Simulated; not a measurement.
A calculation with the program of YSe (ASE script, structure from a POSCAR):

Contents of run.py:

```python
import json

import ase.io
import numpy as np

import dft as az

atoms = ase.io.read("POSCAR", format="vasp")

calculation = (
    az.Crystal.from_ase(atoms)
    .calculation()
    .kpoints(6, 6, 6)
    .functional("revpbe", dispersion="d3bj")
    .pseudopotentials(kind="paw_fr")
    .spin("noncollinear", soc=True)
    .occupations(method="gaussian", width=0.1)
    .density()
    .potential()
    .output_files(volumetric_format="npy")
    .electron_localization_function()
    .forces()
    .stress()
    .band_table(publish=True)
)
outcome = calculation.run(threads=2, events_out="events.jsonl")

report = outcome.report
for line in open("events.jsonl"):
    event = json.loads(line)
    if event["event"] == "scf_iter":
        d = event["data"]
        print(f"SCF {d['iter']:3d}  HF = {d['harris_foulkes_ev']:.6f} eV  dr2 = {d['dr2_ev']:.2e} eV")
    elif event["event"] in ("relax_step", "md_step"):
        d = event["data"]
        print(f"{event['event']} {d['step']:3d}  E = {d['lagrangian_ev']:.6f} eV")
np.set_printoptions(precision=5, suppress=True, linewidth=110)
print("converged:", report["converged"], "after", report["n_iterations"], "iterations")
print(f"free energy {report['free_energy_ev']:.6f} eV, Fermi level {report['fermi_energy_ev']:.4f} eV")
for key in ("band_edges_ev", "magnetization_mub", "site_moments_mub", "site_moments_nc_mub", "forces_ev_ang",
                "stress_gpa", "kpoints_frac", "eigenvalues_ev"):
    if report.get(key) is not None:
        print(key, np.array(report[key]), sep="\n")
```

Contents of POSCAR:

```
YSe
1.0
   -0.0324280000      2.7580100000      2.7862470000
    2.8598290000     -0.0958230000      2.8496420000
    2.8446140000      2.8061910000     -0.0806090000
Y Se
1 1
Direct
    0.5000000000      0.5000000000      0.5000000000
    0.0000000000      0.0000000000      0.0000000000
```

Potentials or basis: built-in PAW.

Run with:

```bash
$ python run.py
```

The cell isn't the ideal one: cell strained at random at fixed volume.

Question: Write the same calculation in another form: native input, structure typed inline.

Answer: As run:

File input.yaml:

```yaml
crystal:
  lattice:
    - [-0.032428, 2.75801, 2.786247]
    - [2.859829, -0.095823, 2.849642]
    - [2.844614, 2.806191, -0.080609]
  atoms:
    - { symbol: "Y", position: [0.5, 0.5, 0.5] }
    - { symbol: Se, position: [0.0, 0.0, 0.0] }
hamiltonian:
  xc: revpbe
  pseudopotentials: { kind: paw_fr }
  dispersion: d3bj
magnetization:
  noncollinear: true
  spin_orbit: true
kpoints:
  mp_grid: { grid: [6, 6, 6] }
scf:
  occupations: { method: gaussian, width: 0.1 }
output:
  forces: true
  stress: true
  eigenvalues: true
  write_density: true
  write_potential: true
  elf: true
  volumetric_format: npy
```

Potentials or basis: built-in PAW.

Command:

```bash
$ dft run input.yaml --threads 2 --pin off --max-ram 5120MiB --backend cpu --events-out ev --progress --plain --runs-dir out
```

Both were run:

|  | ASE script, structure from a POSCAR | native input, structure typed inline |
| --- | --- | --- |
| Pressure | -1.3 GPa | -1.3 GPa |
| Band gap on the k mesh | none (metal or under the smearing width) | none (metal or under the smearing width) |

Keys that steer only the numerical path or the files written may differ.

Caveat: pairwise dispersion overbinds metals, which lowers pressure and volume; the PAW data sets come from PBE, with cores solved anew for the run's functional, which leaves a small shift of forces and pressure.

Two timed runs behind this (revPBE+D3(BJ) single point with spin-orbit coupling; inputs of 2 atoms) needed 21 s of wall time each, on 2 threads of Arm Neoverse V2. The hosts were shared, and the program was a development build.
